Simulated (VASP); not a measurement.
# H4C (Fmm2) in VASP: notebook

Runs on H4C. Level: LDA. Tasks: single point.

All numbers are computed with VASP 6.6.1; they aren't measurements. Logs are shortened: lines on timing, memory, paths and dates and some standing lists are left out, and cuts for length are marked.

### 1 The cell of the first run

It takes space group Fmm2 (No. 42, orthorhombic). The conventional cell has a = 7.011 Å, b = 7.011 Å, c = 4.958 Å, α = 90.00°, β = 90.00°, γ = 90.00°. Around H (site symmetry m) lie 1 C at 1.01 Å. H (site symmetry m) has 1 C at 1.18 Å as nearest neighbours. Around C (site symmetry mm2) lie 2 H at 1.01 Å.

The cell comes from a database or a generator and needn't be the stable form of this composition.

### 2 Single point, LDA (all C atoms moved +0.150 Å, as atom 5 along Cartesian [0 0 1])

Input file INCAR:

```
SYSTEM = H4C
PREC = Accurate
ENCUT = 520
EDIFF = 1E-6
ISMEAR = 0
SIGMA = 0.05
LREAL = .False.
LASPH = .True.
NELM = 100
ALGO = Fast
ISIF = 2
LWAVE = .False.
LCHARG = .False.
GGA = CA
NBANDS = 12
```

Input file KPOINTS:

```
Automatic mesh
0
Gamma
  6 6 6
  0 0 0
```

Input file POSCAR:

```
H4C
1.0
   -2.4789246809      2.4789246809      2.4789246809
    2.4789246809     -2.4789246809      2.4789246809
    2.4789246809      2.4789246809     -2.4789246809
H C
4 1
Direct
    0.0000000000      0.0000000000      0.7463128700
    0.7463128700      0.0000000000      0.0000000000
    0.0000000000      0.7463128700      0.0000000000
    0.2536871300      0.2536871300      0.2536871300
    0.0302550540      0.0302550540      0.0000000000
```

Potentials or basis: VASP PAW LDA potentials, release 64 (H, C).

Started as:

```sh
cat potpaw_LDA.64/H/POTCAR potpaw_LDA.64/C/POTCAR > POTCAR
mpirun -np 1 vasp_std > vasp.out
```

OUTCAR:

```text
SYSTEM = H4C
   PREC = Accurate
   ENCUT = 520
   EDIFF = 1E-6
   ISMEAR = 0
   LREAL = .False.
   LASPH = .True.
   NELM = 100
   ISIF = 2
   GGA = CA

 ion  position               nearest neighbor table
   1  0.000  0.000  0.746-   5 1.01
   2  0.746  0.000  0.000-   5 1.18
   3  0.000  0.746  0.000-   5 1.18
   4  0.254  0.254  0.254-   5 1.01
   5  0.030  0.030  0.000-   1 1.01   4 1.01   3 1.18   2 1.18

  LATTYP: Found a body centered cubic cell.
 ALAT       =     4.9578493618

  Lattice vectors:

 A1 = (  -2.4789246809,   2.4789246809,   2.4789246809)
 A2 = (   2.4789246809,  -2.4789246809,   2.4789246809)
 A3 = (   2.4789246809,   2.4789246809,  -2.4789246809)

Analysis of symmetry for initial positions (statically):
=====================================================================
 Subroutine PRICEL returns:
 Original cell was already a primitive cell.

 Routine SETGRP: Setting up the symmetry group for a
 body centered cubic supercell.

 Subroutine GETGRP returns: Found  4 space group operations
 (whereof  4 operations were pure point group operations)
 out of a pool of 48 trial point group operations.

The static configuration has the point symmetry C_2v.

Analysis of symmetry for dynamics (positions and initial velocities):
=====================================================================
 Subroutine PRICEL returns:
 Original cell was already a primitive cell.

 Routine SETGRP: Setting up the symmetry group for a
 body centered cubic supercell.

 Subroutine GETGRP returns: Found  4 space group operations
 (whereof  4 operations were pure point group operations)
 out of a pool of 48 trial point group operations.

The dynamic configuration has the point symmetry C_2v.

 Subroutine INISYM returns: Found  4 space group operations
 (whereof  4 operations are pure point group operations),
 and found     1 'primitive' translations

----------------------------------------------------------------------------------------

                                     Primitive cell

  volume of cell :      60.9326

  direct lattice vectors                    reciprocal lattice vectors
    -2.478924681  2.478924681  2.478924681     0.000000000  0.201700360  0.201700360
     2.478924681 -2.478924681  2.478924681     0.201700360  0.000000000  0.201700360
     2.478924681  2.478924681 -2.478924681     0.201700360  0.201700360  0.000000000

  length of vectors
     4.293623495  4.293623495  4.293623495     0.285247384  0.285247384  0.285247384
[... 103 lines left out ...]
   EFERMI_NEDOS =   21; number of points for ismear=-14 and -15
   IALGO  =     68    algorithm
   IMIX   =      4    mixing-type and parameters
     AMIX     =   0.40;   BMIX     =  1.00
     AMIX_MAG =   1.60;   BMIX_MAG =  1.00
  volume/ion in A,a.u.               =      12.19        82.24
  Fermi-wavevector in a.u.,A,eV,Ry     =   0.832060  1.572366  9.419646  0.692324
  Thomas-Fermi vector in A             =   1.945052
   LORBIT       =      0    0 simple, 1 ext, 2 COOP (PROOUT), +10 PAW based schemes
   GGA     = CA    functional components
   LHFCALC =     F    Hartree Fock is set to
   AEXX    =    0.0000 exact exchange contribution
   IVDW    =     0    specifies the selected vdW correction
   LEPSILON=     F    determine dielectric tensor
   LRPA    =     F    only Hartree local field effects (RPA)
 non-spin polarized calculation
 RMM-DIIS sequential band-by-band and
 Gauss-broadening in eV      SIGMA  =   0.05
  energy-cutoff  :      520.00
  volume of cell :       60.93
 maximum number of plane-waves:      1662
   NGX = 15   NGY = 15   NGZ = 15

 number of electron       7.9999999 magnetization

 Free energy of the ion-electron system (eV)
  ---------------------------------------------------
  ext. energy  EPLUGINS =         0.00000000
  ---------------------------------------------------
  free energy    TOTEN  =       -24.34089073 eV

  energy without entropy =      -24.34089073  energy(sigma->0) =      -24.34089073

 E-fermi :  -5.8553     XC(G=0):  -6.1764

 val. band max:       -6.0720559973   @ k =   0.0000   0.0000   0.0000
 cond. band min:       0.1980091456   @ k =   0.0000   0.0000   0.0000
 fundamental gap:      6.2700651430
 Fermi energy:        -5.8552648200

 k-point     1 :       0.0000    0.0000    0.0000
  band No.  band energies     occupation
      1     -15.1493      2.00000
      2      -8.0924      2.00000
      3      -6.8946      2.00000
      4      -6.0721      2.00000
      5       0.1980      0.00000
      6       4.2405      0.00000
      7       5.1118      0.00000
      8       6.0100      0.00000
      9       8.9820      0.00000
     10       9.0821      0.00000
     11       9.6511      0.00000
     12       9.6709      0.00000
[... 331 lines left out ...]
 k-point    24 :       0.5000   -0.1667   -0.1667
  band No.  band energies     occupation
      1     -14.9402      2.00000
      2      -8.2481      2.00000
      3      -7.3501      2.00000
      4      -6.6280      2.00000
      5       2.4146      0.00000
      6       3.5818      0.00000
      7       3.9595      0.00000
      8       6.9445      0.00000
      9       8.3218      0.00000
     10       8.9040      0.00000
     11       9.3553      0.00000
     12      11.6564      0.00000

 [... further k-points ...]

------------------------ aborting loop because EDIFF is reached ----------------------------------------

  FORCE on cell =-STRESS in cart. coord.  units (eV):
  Direction    XX          YY          ZZ          XY          YZ          ZX
  --------------------------------------------------------------------------------------
  -------------------------------------------------------------------------------------
  Total        1.2246482      1.2246482     -0.5453903      3.5341947      0.0000000      0.0000000
  in kB       32.2011921     32.2011921    -14.3406227     92.9289570      0.0000000      0.0000000
  external PRESSURE =      16.6872538 kB  Pullay stress =       0.0000000 kB

 VOLUME and BASIS-vectors are now :
 -----------------------------------------------------------------------------
  energy-cutoff  :      520.00
  volume of cell :       60.93
      direct lattice vectors                 reciprocal lattice vectors
    -2.478924681  2.478924681  2.478924681     0.000000000  0.201700360  0.201700360
     2.478924681 -2.478924681  2.478924681     0.201700360  0.000000000  0.201700360
     2.478924681  2.478924681 -2.478924681     0.201700360  0.201700360  0.000000000

 POSITION                                       TOTAL-FORCE (eV/Angst)
 -----------------------------------------------------------------------------------
      1.85005      1.85005     -1.85005        -2.011787     -2.011787      2.154142
     -1.85005      1.85005      1.85005        -0.788483      0.788483      1.474240
      1.85005     -1.85005      1.85005         0.788483     -0.788483      1.474240
      0.62887      0.62887      0.62887         2.011787      2.011787      2.154142
      0.00000      0.00000      0.15000         0.000000      0.000000     -7.256763
 -----------------------------------------------------------------------------------
    total drift:                               -0.000001     -0.000001     -0.000435

  FREE ENERGIE OF THE ION-ELECTRON SYSTEM (eV)
  ---------------------------------------------------
  free  energy   TOTEN  =       -24.3408907264 eV

  energy  without entropy=      -24.3408907263  energy(sigma->0) =      -24.34089073
```

OSZICAR:

```text
N       E                     dE             d eps       ncg     rms          rms(c)
DAV:   1     0.299420833712E+01    0.29942E+01   -0.31080E+03  1104   0.506E+02
DAV:   2    -0.264319377005E+02   -0.29426E+02   -0.28437E+02  1340   0.102E+02
DAV:   3    -0.282964914019E+02   -0.18646E+01   -0.18614E+01  1408   0.252E+01
DAV:   4    -0.283170934318E+02   -0.20602E-01   -0.20600E-01  1300   0.330E+00
DAV:   5    -0.283172919784E+02   -0.19855E-03   -0.19854E-03  1520   0.295E-01    0.945E+00
RMM:   6    -0.247909748269E+02    0.35263E+01   -0.32189E+00  1189   0.858E+00    0.422E+00
RMM:   7    -0.244289774814E+02    0.36200E+00   -0.73259E-01  1248   0.477E+00    0.235E+00
RMM:   8    -0.243453172023E+02    0.83660E-01   -0.11295E-01  1360   0.198E+00    0.312E-01
RMM:   9    -0.243402497290E+02    0.50675E-02   -0.15061E-02  1432   0.777E-01    0.169E-01
RMM:  10    -0.243417192104E+02   -0.14695E-02   -0.45219E-03  1417   0.383E-01    0.187E-01
RMM:  11    -0.243408952363E+02    0.82397E-03   -0.17775E-03  1348   0.227E-01    0.250E-02
RMM:  12    -0.243408938367E+02    0.13996E-05   -0.14588E-04  1500   0.882E-02    0.177E-02
RMM:  13    -0.243408909314E+02    0.29053E-05   -0.12837E-05  1525   0.285E-02    0.657E-03
RMM:  14    -0.243408907264E+02    0.20501E-06   -0.33516E-06  1416   0.131E-02
   1 F= -.24340891E+02 E0= -.24340891E+02  d E =-.216932E-11
```

Run time: 16 s. Hardware: 1 thread of Intel Xeon 6975P-C (Granite Rapids), shared host; peak memory 0.16 GiB.

What came out:

```yaml
Free_energy: -24.3409 eV
Pressure: 1.7 GPa
Largest_force: 7.257 eV/Å
Band_gap_on_the_k_mesh: 6.27 eV, direct
```

Forces on the atoms (eV/Å):
```
H   -2.012 -2.012  2.154
H   -0.788  0.788  1.474
H    0.788 -0.788  1.474
H    2.012  2.012  2.154
C    0.000  0.000 -7.257
```

Stress tensor (GPa, compression positive):
```
 3.22  9.29  0.00
 9.29  3.22  0.00
 0.00  0.00 -1.43
```

Caveat: forces of over 1 eV/Å show positions far from the minimum, so gaps and moduli don't describe the material at rest. A k mesh can miss the band edges.

### 3 Single point, LDA (all C atoms moved +0.025 Å, as atom 5 along Cartesian [0 0 1])

Input file INCAR:

```
SYSTEM = H4C
  PREC = Accurate
  ENCUT = 520
  EDIFF = 1E-7
  ISMEAR = 0
  SIGMA = 0.05
  LREAL = .False.
  LASPH = .True.
  NELM = 100
  ALGO = Normal
  ISIF = 2
  LWAVE = .False.
  LCHARG = .False.
  GGA = CA
  NBANDS = 12
```

KPOINTS is that of step 2.

Changes to POSCAR since step 2:

```diff
@@ -12,2 +12,2 @@
     0.2536871300      0.2536871300      0.2536871300
-    0.0302550540      0.0302550540      0.0000000000
+    0.0050425090      0.0050425090      0.0000000000
```

Potentials or basis: VASP PAW LDA potentials, release 64 (H, C).

Started as:

```sh
cat potpaw_LDA.64/H/POTCAR potpaw_LDA.64/C/POTCAR > POTCAR
mpirun -np 1 vasp_std > vasp.out
```

OUTCAR:

```text
SYSTEM = H4C
   PREC = Accurate
   ENCUT = 520
   EDIFF = 1E-7
   ISMEAR = 0
   LREAL = .False.
   LASPH = .True.
   NELM = 100
   ISIF = 2
   GGA = CA

 ion  position               nearest neighbor table
   1  0.000  0.000  0.746-   5 1.07
   2  0.746  0.000  0.000-   5 1.10
   3  0.000  0.746  0.000-   5 1.10
   4  0.254  0.254  0.254-   5 1.07
   5  0.005  0.005  0.000-   1 1.07   4 1.07   3 1.10   2 1.10

  LATTYP: Found a body centered cubic cell.
 ALAT       =     4.9578493618

  Lattice vectors:

 A1 = (  -2.4789246809,   2.4789246809,   2.4789246809)
 A2 = (   2.4789246809,  -2.4789246809,   2.4789246809)
 A3 = (   2.4789246809,   2.4789246809,  -2.4789246809)

Analysis of symmetry for initial positions (statically):
=====================================================================
 Subroutine PRICEL returns:
 Original cell was already a primitive cell.

 Routine SETGRP: Setting up the symmetry group for a
 body centered cubic supercell.

 Subroutine GETGRP returns: Found  4 space group operations
 (whereof  4 operations were pure point group operations)
[... 189 lines left out ...]
     10       9.0845      0.00000
     11       9.6667      0.00000
     12       9.6721      0.00000
[... 331 lines left out ...]
 k-point    24 :       0.5000   -0.1667   -0.1667
  band No.  band energies     occupation
      1     -14.8971      2.00000
      2      -7.6030      2.00000
      3      -7.3959      2.00000
      4      -7.1668      2.00000
      5       2.3707      0.00000
      6       3.6872      0.00000
      7       3.7530      0.00000
      8       7.1895      0.00000
      9       8.8554      0.00000
     10       9.0218      0.00000
     11       9.5332      0.00000
     12      11.6574      0.00000

 [... further k-points ...]

------------------------ aborting loop because EDIFF is reached ----------------------------------------

  FORCE on cell =-STRESS in cart. coord.  units (eV):
  Direction    XX          YY          ZZ          XY          YZ          ZX
  --------------------------------------------------------------------------------------
  -------------------------------------------------------------------------------------
  Total        0.2721648      0.2721648      0.2220670      0.5815901      0.0000000      0.0000000
  in kB        7.1563651      7.1563651      5.8390816     15.2924691      0.0000000      0.0000000
  external PRESSURE =       6.7172706 kB  Pullay stress =       0.0000000 kB

 VOLUME and BASIS-vectors are now :
 -----------------------------------------------------------------------------
  energy-cutoff  :      520.00
  volume of cell :       60.93
      direct lattice vectors                 reciprocal lattice vectors
    -2.478924681  2.478924681  2.478924681     0.000000000  0.201700360  0.201700360
     2.478924681 -2.478924681  2.478924681     0.201700360  0.000000000  0.201700360
     2.478924681  2.478924681 -2.478924681     0.201700360  0.201700360  0.000000000

 POSITION                                       TOTAL-FORCE (eV/Angst)
 -----------------------------------------------------------------------------------
      1.85005      1.85005     -1.85005        -0.462032     -0.462032      0.540796
     -1.85005      1.85005      1.85005         0.001042     -0.001042      0.092436
      1.85005     -1.85005      1.85005        -0.001042      0.001042      0.092436
      0.62887      0.62887      0.62887         0.462032      0.462032      0.540796
      0.00000      0.00000      0.02500        -0.000000      0.000000     -1.266465
 -----------------------------------------------------------------------------------
    total drift:                                0.000000      0.000000      0.000210

  FREE ENERGIE OF THE ION-ELECTRON SYSTEM (eV)
  ---------------------------------------------------
  free  energy   TOTEN  =       -24.8825563445 eV

  energy  without entropy=      -24.8825563445  energy(sigma->0) =      -24.88255634
```

Run time: 14 s. Hardware: 1 thread of Intel Xeon 6975P-C (Granite Rapids), shared host; peak memory 0.15 GiB.

What came out:

* Free energy: -24.8826 eV
* Pressure: 0.7 GPa
* Largest force: 1.266 eV/Å
* Band gap on the k mesh: 7.12 eV, direct

Forces in eV/Å, atoms in the order of the input:
```
H   -0.462 -0.462  0.541
H    0.001 -0.001  0.092
H   -0.001  0.001  0.092
H    0.462  0.462  0.541
C    0.000  0.000 -1.266
```

Stress tensor (GPa, compression positive):
```
0.72 1.53 0.00
1.53 0.72 0.00
0.00 0.00 0.58
```

Caveat: forces of over 1 eV/Å show positions far from the minimum, so gaps and moduli don't describe the material at rest. A k mesh can miss the band edges.
